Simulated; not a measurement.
# TlBiS₂ under compression and expansion

```
Tl Bi S
1.0
     2.05205    1.18475    7.29067
    -2.05205    1.18475    7.29067
     0.00000   -2.36950    7.29067
Tl Bi S
1 1 2
Direct
  0.50000 0.50000 0.50000
  0.00000 0.00000 0.00000
  0.26240 0.26240 0.26240
  0.73760 0.73760 0.73760
```

The cell is a measured one (Crystallography Open Database entry 2209681); the temperature and pressure of the measurement aren't taken into account, and nothing was relaxed.

No spin–orbit coupling, which matters for the heavy atoms here.

Methods: DFT, PBEsol, all-electron LAPW, scalar-relativistic; DFT, PBEsol, PAW with the program's default frozen-core files, scalar-relativistic.

For LAPW: a Γ-centred 8×8×8 k mesh, Fermi–Dirac smearing of 0.03 eV, basis error target 1 meV/atom, no spin polarisation. PAW takes a cutoff of 420 eV at this cell (files made with PBE, cores remade for this functional). The runs share mesh, smearing and spin set-up. Plane-wave (PAW) pressures include the program's estimate of the Pulay term.

The cell above is scaled evenly, with fractional coordinates and shape held.

**Question.** Estimate the equilibrium volume and bulk modulus that all-electron LAPW gives for this fixed shape.

**Answer.** V0 = 26.31 Å³/atom, B0 = 57 GPa, B0′ = 4.4, from a third-order Birch–Murnaghan fit to these pressures:
```json
{"V/V(cell)": "0.9400", "V (Å³/atom)": "24.992", "P, LAPW (GPa)": "3.30", "P, PAW (GPa)": "3.28", "gap on the k mesh, LAPW (eV)": "0.10", "free energy over the lowest listed, PAW (meV/atom)": "12.8"}
{"V/V(cell)": "0.9600", "V (Å³/atom)": "25.524", "P, LAPW (GPa)": "1.86", "P, PAW (GPa)": "1.84", "gap on the k mesh, LAPW (eV)": "0.16", "free energy over the lowest listed, PAW (meV/atom)": "4.4"}
{"V/V(cell)": "0.9800", "V (Å³/atom)": "26.056", "P, LAPW (GPa)": "0.57", "P, PAW (GPa)": "0.55", "gap on the k mesh, LAPW (eV)": "0.21", "free energy over the lowest listed, PAW (meV/atom)": "0.4"}
{"V/V(cell)": "0.9900", "V (Å³/atom)": "26.321", "P, LAPW (GPa)": "-0.03", "P, PAW (GPa)": "-0.04", "gap on the k mesh, LAPW (eV)": "0.23", "free energy over the lowest listed, PAW (meV/atom)": "0.0"}
{"V/V(cell)": "1.0000", "V (Å³/atom)": "26.587", "P, LAPW (GPa)": "-0.59", "P, PAW (GPa)": "-0.61", "gap on the k mesh, LAPW (eV)": "0.25", "free energy over the lowest listed, PAW (meV/atom)": "0.5"}
{"V/V(cell)": "1.0100", "V (Å³/atom)": "26.853", "P, LAPW (GPa)": "-1.13", "P, PAW (GPa)": "-1.14", "gap on the k mesh, LAPW (eV)": "0.27", "free energy over the lowest listed, PAW (meV/atom)": "2.0"}
{"V/V(cell)": "1.0200", "V (Å³/atom)": "27.119", "P, LAPW (GPa)": "-1.63", "P, PAW (GPa)": "-1.65", "gap on the k mesh, LAPW (eV)": "0.29", "free energy over the lowest listed, PAW (meV/atom)": "4.3"}
{"V/V(cell)": "1.0400", "V (Å³/atom)": "27.651", "P, LAPW (GPa)": "-2.56", "P, PAW (GPa)": "-2.58", "gap on the k mesh, LAPW (eV)": "0.33", "free energy over the lowest listed, PAW (meV/atom)": "11.4"}
{"V/V(cell)": "1.0600", "V (Å³/atom)": "28.182", "P, LAPW (GPa)": "-3.40", "P, PAW (GPa)": "-3.41", "gap on the k mesh, LAPW (eV)": "0.37", "free energy over the lowest listed, PAW (meV/atom)": "21.3"}
```

PAW's V0 lies -0.03 % from the all-electron value and its B0 0.1 %. With shape and internal coordinates held, B0 is an upper bound to the relaxed modulus.

Run times: 18 timed runs behind this (inputs of 4 atoms) needed 5.9 s to 2 min of wall time each (median 35 s), on one thread of Arm Neoverse V2 or Intel Xeon 6975P-C (Granite Rapids). Launch command: `dft run input.yaml --threads 1 --pin off --max-ram 4096MiB --backend cpu --events-out ev --progress --plain --runs-dir out`. The hosts were shared, so the times are rough. The program was a development build.
